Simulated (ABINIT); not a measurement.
Write the native input for ABINIT 10.8.3 (patched build) that does the following.

```yaml
Task: single point
Functional: PBE
Potentials_or_basis: JTH PAW PBE v2.0
Cutoff: 680 eV
k_mesh: 6 × 6 × 6
Occupations: fermi-dirac, width 0.05 eV
Spin: no spin polarisation
Fine-grid_cutoff: 1278.94 eV
Exchange_and_correlation_inside_the_PAW_spheres: full angular mesh (pawxcdev 0, this build's default; the released program takes 1)
```

The structure of RbCaH3 lies in POSCAR:

```
RbCaH3
1.0
    4.5470000000      0.0000000000      0.0000000000
    0.0000000000      4.5470000000      0.0000000000
    0.0000000000      0.0000000000      4.5470000000
Rb Ca H
1 1 3
Direct
    0.0000000000      0.0000000000      0.0000000000  Rb
    0.5000000000      0.5000000000      0.5000000000  Ca
    0.5000000000      0.5000000000      0.0000000000  H
    0.5000000000      0.0000000000      0.5000000000  H
    0.0000000000      0.5000000000      0.5000000000  H
```

One way to write it, as run:

run.abi

```
pp_dirpath "./"
pseudos "Rb.GGA_PBE-JTH.xml, Ca.GGA_PBE-JTH.xml, H.GGA_PBE-JTH.xml"

structure "poscar:POSCAR"
natom 5

ecut 25.0
pawecutdg 47.0

kptopt 1
ngkpt 6 6 6
nshiftk 1
shiftk 0.0 0.0 0.0

ixc 11

nband 15
occopt 3
tsmear 0.00183747

nstep 100
tolvrs 1.0e-9

iomode 3
prtwf 0
prtden 0
prteig 0
prtebands 0
```

Potentials or basis: JTH PAW PBE v2.0.

Command:

```console
$ abinit run.abi > log 2>&1
```

It gave:

```yaml
Pressure: -0.1 GPa
Band_gap_on_the_k_mesh: 3.29 eV, direct
Valence_electrons_inside_the_program's_atomic_spheres: Rb 6.91; Ca 7.38; H 0.43
```

Run time: 37 s on 1 thread of Arm Neoverse V1 (shared host), peak memory 0.16 GiB.
